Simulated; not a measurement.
# HfSiO4: Zr on a Hf site

Computed with a plane-wave PAW code (scalar-relativistic, PAW set soft_2): PBE, no spin polarisation, 420 eV cutoff, k-mesh 2×2×2.

The relaxed host crystal (Kohn–Sham gap 5.31 eV):

```xyz
12
Lattice="-3.3225 3.3225 3.0075 3.3225 -3.3225 3.0075 3.3225 3.3225 -3.0075" Properties=species:S:1:pos:R:3 pbc="T T T"
Hf    0.0000    0.0000    0.0000
Hf    0.0000    3.3225    1.5037
Si    3.3225    0.0000    1.5037
Si    0.0000    0.0000    3.0075
O     3.3225    2.0984   -1.0891
O     4.5465    0.0000    0.4147
O     2.0984    0.0000    0.4147
O     0.0000    1.2241    1.9184
O     2.0984    3.3225    1.0891
O     3.3225    1.2241    2.5928
O     3.3225   -1.2241    2.5928
O     1.2241    0.0000    4.0965
```

Supercell of 36 atoms, rows of the matrix [[0,-1,-1],[1,0,1],[-2,-1,0]] times the cell vectors; Zr on a Hf site at (0.000, 0.000, 0.000) in fractions of the cell above. Atoms are relaxed at the host's cell. The cell loses 1 of its 6 Hf, so this is a heavily doped crystal.

Distances from the Zr atom (Å), by shell of the perfect crystal:

```
shell  perfect crystal  relaxed, charge 0
  4 O             2.14               2.14
  4 O             2.28               2.28
 2 Si             3.01               3.01
```

| charge | gap of the cell on the mesh (eV) | carriers |
| --- | --- | --- |
| 0 | 4.71 | none in the bands |

On this mesh the host's own supercell has a gap of 5.32 eV.

Formation energy of the neutral defect: 0.13 eV, taking atoms from and to the elements' standard states (no corrections for gases), so it belongs to those chemical potentials alone.

Relaxed cell at charge 0:

```
HfSiO4 Zr_Hf charge 0
1.0
    -6.6449    0.0000    0.0000
     0.0000    6.6449    0.0000
     3.3225   -3.3225   -9.0224
Zr Hf Si O
1 5 6 24
Direct
  0.0000 0.0000 0.0000
  0.3334 0.3334 0.6667
  0.6666 0.6666 0.3333
  0.2500 0.7500 0.5000
  0.5834 0.0834 0.1668
  0.9166 0.4166 0.8332
  0.7500 0.2500 0.5000
  0.0834 0.5834 0.1669
  0.4166 0.9166 0.8331
  0.8331 0.8331 0.6662
  0.1669 0.1669 0.3338
  0.5000 0.5000 0.0000
  0.8932 0.7085 0.7864
  0.2272 0.0429 0.4543
  0.5603 0.3761 0.1206
  0.6260 0.3103 0.6206
  0.9594 0.6437 0.2874
  0.2933 0.9770 0.9540
  0.9946 0.3103 0.6206
  0.3280 0.6437 0.2874
  0.6607 0.9770 0.9540
  0.2272 0.4114 0.4543
  0.5603 0.7446 0.1206
  0.8932 0.0779 0.7864
  0.9571 0.7728 0.5457
  0.2915 0.1068 0.2136
  0.6239 0.4397 0.8794
  0.6897 0.3740 0.3794
  0.0230 0.7067 0.0460
  0.3563 0.0406 0.7126
  0.6897 0.0054 0.3794
  0.0230 0.3393 0.0460
  0.3563 0.6720 0.7126
  0.9221 0.1068 0.2136
  0.2554 0.4397 0.8794
  0.5886 0.7728 0.5457
```

Caveats: semilocal functionals make gaps too small, which shifts levels too; small supercell, so energies and levels can be off by tenths of an eV; the atoms kept the symmetry of the start, so a distorted state could lie lower.

Replacing Hf by Zr leaves the local structure essentially unchanged: both Zr–O distances stay at 2.14 and 2.28 Å. This is expected for two tetravalent group-4 ions whose radii are nearly equal because of the lanthanide contraction. The substitution is isovalent, so it needs no charge compensation and introduces no carriers.

The electronic effect is much larger, with the gap falling from 5.32 to 4.71 eV. With strain practically absent, the probable cause is the empty Zr 4d shell, which lies below Hf 5d because relativistic effects destabilise the latter. Zr would then lower the empty states while the O 2p valence edge stays largely in place. This suggests a possible electron trap, though only the neutral state was computed.

The small formation energy of 0.13 eV fits the known miscibility of hafnon and zircon, but it mainly compares Zr and Hf oxidation from the metals. A mixing energy would need ZrSiO4 as the reference.

Timing: 5 of the runs behind this (inputs of 12 to 36 atoms) needed 2.7 to 10 s of wall time each (median 8.1 s), on 8 threads of Arm Neoverse V2. Of these: PBE single point (36 atoms), 2.7 s; PBE cell relaxation (2 runs, 12 atoms), 4.9 to 10 s each; PBE relaxation (36 atoms), 9.4 s. Launch command: `dft run input.yaml --threads 8 --pin off --max-ram 16384MiB --backend cpu --events-out ev --progress --plain --runs-dir out`. Each time covers all that its run computed. The machines were shared with other jobs. The program was a development build.
